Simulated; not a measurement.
SrC2: the effect of functional

The system is SrC2.

```
CELL_PARAMETERS angstrom
-2.09750 2.09750 3.44935
2.09750 -2.09750 3.44935
2.09750 2.09750 -3.44935
ATOMIC_POSITIONS crystal
Sr 0.00000 0.00000 0.00000
C 0.58800 0.58800 0.00000
C 0.41200 0.41200 0.00000
```

The cell isn't the ideal one: volume scaled by 1.06.

Alike in all runs:

```yaml
Program: an electronic-structure code
Task: single point
Potentials_or_basis: built-in PAW
k_mesh: 9 × 9 × 9
Occupations: fermi-dirac, width 0.05 eV
Spin: no spin polarisation
```

| functional | cutoff | gap on the mesh (eV) | pressure (GPa) | largest force (eV/Å) |
| --- | --- | --- | --- | --- |
| LDA | 420 eV (not typed: the program's choice for these potentials) | 1.89 | -2.1 | 3.76 |
| PBEsol | 420 eV (not typed: the program's choice for these potentials) | 1.93 | 0.2 | 4.34 |
| r2SCAN | 500 eV (not typed: the program's choice for these potentials) | ? | ? | ? |

**Question.** What does the run with functional r2SCAN give?

**Answer.** gap on the mesh 2.38 eV; pressure 0.8 GPa; largest force 3.69 eV/Å.

Caveats: odd divisions of the mesh miss points on the zone boundary, where band edges often lie, so the gap on the mesh can be too wide; the PAW data sets come from PBE, with cores solved anew for the run's functional, which leaves a small shift of forces and pressure; forces of over 1 eV/Å show positions far from the minimum, so gaps and moduli don't describe the material at rest.

A k mesh can miss the band edges.

Runs at the PBE level aren't shown here.

Wall-clock times with 3 atoms in the input: LDA single point, 1.8 s; PBEsol single point, 1.8 s; r2SCAN single point, 5.7 s. They ran on 2 threads of Arm Neoverse V1. Launch command: `dft run input.yaml --threads 2 --pin off --max-ram 5632MiB --backend cpu --events-out ev --progress --plain --runs-dir out`. This isn't a like-for-like benchmark. The hosts were shared with other jobs. The program was a development build.
